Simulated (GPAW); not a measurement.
Runs of GPAW 26.7.0 on Si2Ni. Symmetry: Fm-3m, No. 225, cubic system. The conventional cell has a = 5.406 Å, b = 5.406 Å, c = 5.406 Å, α = 90.00°, β = 90.00°, γ = 90.00°. Ni (site symmetry m-3m) is surrounded by 8 Si at 2.34 Å. Si (site symmetry -43m) is surrounded by 4 Ni at 2.34 Å. 

```tsv
task	level	potentials or basis	cell	smearing	band path	band points	optimizer	fmax	max steps	gap on the mesh (eV)	pressure (GPa)	moment (μB)
band structure	RPBE	the program's PAW data sets (release 1.2.1) made for this functional, pw	as given	fermi-dirac 0.05 eV	GXWKGLUWLK,UX	60	-	-	-	-	8.0	0.00
band structure	PBEsol	PAW data sets generated in the run's folder for this functional, pw	as given	fermi-dirac 0.05 eV	GXWKGLUWLK,UX	60	-	-	-	-	(a)	0.00
single point	PBE	GPAW PAW data sets (gpaw-data 1.2.1), pw	as given	gaussian 0.014 eV	-	-	-	-	-	none	5.3	0.00
single point	PBE	GPAW PAW data sets (gpaw-data 1.2.1), pw	as given	gaussian 0.018 eV	-	-	-	-	-	none	5.3	0.00
single point	PBE	GPAW PAW data sets (gpaw-data 1.2.1), pw	as given	gaussian 0.015 eV	-	-	-	-	-	none	5.3	0.00
band structure	r2SCAN	GPAW PAW data sets (gpaw-data 1.2.1), pw	as given	fermi-dirac 0.05 eV	GXWKGLUWLK,UX	60	-	-	-	-	-1.0	0.00
relaxation of cell and atoms	PBE+D4	GPAW PAW data sets (gpaw-data 1.2.1), pw	relaxed	fermi-dirac 0.05 eV	-	-	BFGS	0.02 eV/Å	100	none	-0.2	0.00
relaxation of cell and atoms	BLYP+D4	PAW data sets generated in the run's folder for this functional, pw	relaxed to 1 GPa	fermi-dirac 0.05 eV	-	-	BFGS	0.02 eV/Å	100	none	0.8	0.00
```

Alike in all rows: spin collinear, ferromagnetic start; k mesh 9 × 9 × 9; cutoff (eV) 600.

Task: Fill in the values left out.

Result: (a) 0.4.

Caveats: the stock nickel data set gives pressures a few GPa off other programs; each step starts from the last one's moments, so a moment once lost doesn't come back (some runs); the real-space grid changes only in steps as the cell moves (some runs); pairwise dispersion overbinds metals, which lowers pressure and volume (some runs); the PAW data sets were made with another functional, which shifts forces and pressure a little (some runs); the relaxation stopped at its first step, so nothing moved (some runs).

A gap of «none» marks a metal or a gap under the smearing width.

Wall times with 3 atoms in the input: PBE single point (3 runs), 64 to 65 s each; PBE+D4 cell relaxation, 72 s; PBEsol band structure, 2.2 min; RPBE band structure, 2.2 min; BLYP+D4 cell relaxation, 3.2 min; r2SCAN band structure, 7.1 min. They ran on one thread of Arm Neoverse V1. The times give a sense of scale, and aren't a controlled comparison. The hosts were shared, so the times are rough.
